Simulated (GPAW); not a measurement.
Mo2SeS3: single point with TB-mBJ

Crystal: Mo2SeS3.

```
Mo Se S
1.0
     3.21728    0.00000    0.00000
    -1.60864    2.78625    0.00000
     0.00000    0.00000   13.09157
Mo Se S
2 1 3
Direct
  0.00000 0.00000 0.25673
  0.33333 0.66667 0.74772
  0.33333 0.66667 0.12667
  0.33333 0.66667 0.37353
  0.00000 0.00000 0.62992
  0.00000 0.00000 0.86545
```

The cell comes from a database or a generator and needn't be the stable form of this composition.

```yaml
Program: GPAW 26.7.0
Task: single point
Functional: TB-mBJ
Potentials_or_basis: GPAW PAW data sets for LDA (gpaw-data 1.2.1)
Cutoff: 600 eV
Basis: pw
k_mesh: 6 × 6 × 2
Occupations: fermi-dirac, width 0.05 eV
Spin: no spin polarisation
Maxiter: 150
```

```json
{"Band gap on the k mesh": "0.88 eV, indirect (least direct gap 1.10 eV)"}
```

Levels at points of the mesh, in eV from the valence-band top:
```tsv
k point	band 22	band 23	band 24	band 25	band 26	band 27	band 28	band 29	band 30	band 31
(0.00, 0.00, 0.00)	-1.54	-1.54	-1.50	-0.72	0.00	2.11	2.11	2.33	2.33	2.68
(0.00, 0.00, 0.50)	-2.18	-1.54	-1.54	-0.37	-0.12	2.10	2.10	2.33	2.33	2.68
(0.50, 0.50, 0.00)	-2.30	-1.90	-1.21	-1.05	-0.86	1.44	1.89	1.98	2.37	3.21
(0.50, 0.50, 0.50)	-2.31	-1.90	-1.20	-1.05	-0.86	1.44	1.89	1.99	2.36	3.35
```

Run time: 4.6 min on 1 thread of Arm Neoverse V1 (shared host), peak memory 0.41 GiB.

Caveat: a model potential gives levels but no total energy. A k mesh can miss the band edges.
